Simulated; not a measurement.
# AgI: a single-point run

The task is a single point on AgI that gives the gradients at the nuclei.

Method: DFT, PBE, plane-wave PAW, default files, scalar-relativistic.

## 1. The structure to begin with

It takes space group P4/nmm (No. 129, tetragonal). The conventional cell has a = 4.471 Å, b = 4.471 Å, c = 6.645 Å, α = 90.00°, β = 90.00°, γ = 90.00°. Ag (site symmetry -4m2) is surrounded by 4 I at 2.91 Å and 4 Ag at 3.16 Å. Around I (site symmetry 4mm) lie 4 Ag at 2.91 Å.

Coordinates:

```cif
data_structure
_symmetry_space_group_name_H-M 'P4/nmm:1'
_symmetry_Int_Tables_number 129
_cell_length_a 4.4714
_cell_length_b 4.4714
_cell_length_c 6.6454
_cell_angle_alpha 90.000
_cell_angle_beta 90.000
_cell_angle_gamma 90.000
_cell_volume 132.86
loop_
_atom_site_label
_atom_site_type_symbol
_atom_site_symmetry_multiplicity
_atom_site_Wyckoff_symbol
_atom_site_fract_x
_atom_site_fract_y
_atom_site_fract_z
_atom_site_occupancy
Ag1 Ag 2 a 0.00000 0.00000 0.00000 1
I1 I 2 c 0.00000 0.50000 0.72082 1
```

## 2. Running it

File input.yaml:

```yaml
crystal:
  lattice:
    - [4.47138773, 0.0, 0.0]
    - [0.0, 4.47138773, 0.0]
    - [0.0, 0.0, 6.6454011]
  atoms:
    - { symbol: Ag, position: [0.0, 0.0, 0.0] }
    - { symbol: Ag, position: [0.5, 0.5, 0.0] }
    - { symbol: I, position: [0.0, 0.5, 0.72081676] }
    - { symbol: I, position: [0.5, 0.0, 0.27918324] }
kpoints:
  mp_grid: { grid: [6, 6, 4] }
scf:
  occupations: { method: fermi_dirac, width: 0.02 }
  max_iter: 50
hamiltonian:
  xc: pbe
  pseudopotentials: { kind: paw }
output:
  forces: true
  stress: true
  populations: true
  efg: { quadrupole_moments_barn: { I: -0.68822 }, contact_densities: true }
basis:
  ecutwfc: "80 eV"
```

The run is started by

```console
$ dft run input.yaml --threads 1 --pin off --max-ram 3072MiB --backend cpu --events-out ev --progress --plain --runs-dir out
```

**Question.** How will this run end, and is anything wrong with its input?

The run converged and reported no error, with warnings (cutoff below recommended, gradients without spin orbit). It gives a pressure of -141 GPa and a largest force of 4.0 eV/Å, which is large.

The suspect setting: basis.ecutwfc is 80 eV. The basis cutoff is far too low: the plane waves can't represent the orbitals near the cores. The potentials' recommended cutoff is 420 eV.

Run again and compare: delete basis.ecutwfc (the default then holds).

Of two timed runs behind this (inputs of 4 atoms), the shorter took 4 s of wall time and the longer 15 s, on one thread of Arm Neoverse V1. The hosts were shared, and the program was a development build.
